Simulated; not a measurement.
# CaC2: the effect of strain

CaC2:

```
Ca C
1.0
    -1.93430    1.93430    3.07403
     1.93430   -1.93430    3.07403
     1.93430    1.93430   -3.07403
Ca C
1 2
Direct
  0.00000 0.00000 0.00000
  0.40211 0.40211 0.00000
  0.59789 0.59789 0.00000
```

The cell comes from a database or a generator and needn't be the stable form of this composition.

Alike in all runs:

| Quantity | Value |
| --- | --- |
| Program | unnamed code |
| Task | relaxation of the atoms |
| Functional | PBEsol |
| Potentials or basis | built-in PAW |
| Cutoff | 420 eV (not typed: the program's choice for these potentials) |
| k mesh | 8 × 8 × 8 |
| Occupations | fermi-dirac, width 0.05 eV |
| Spin | no spin polarisation |
| Kind of strain | uniaxial |

Each run relaxes the cell or the atoms first.

Problem. One run gave: pressure -4.6 GPa. Which strain did it use?
A. 0.04
B. -0.01
C. 0.01
D. -0.02
E. 0.02

Solution. A.

```tsv
strain	pressure (GPa)
-0.04	2.1
-0.02	-0.3
-0.01	-1.2
0	-2.1
0.01	-2.9
0.02	-3.5
0.04	-4.6
```

Caveats: the PAW data sets come from PBE, with cores solved anew for the run's functional, which leaves a small shift of forces and pressure; the thresholds are loose for stress.

Time and hardware: 7 timed runs behind this (PBEsol relaxation; inputs of 3 atoms) needed 4.3 to 5.3 s of wall time each (median 4.4 s), on 2 threads of Arm Neoverse V1. Launch command: `dft run input.yaml --threads 2 --pin off --max-ram 5632MiB --backend cpu --events-out ev --progress --plain --runs-dir out`. The hosts were shared, and the program was a development build.
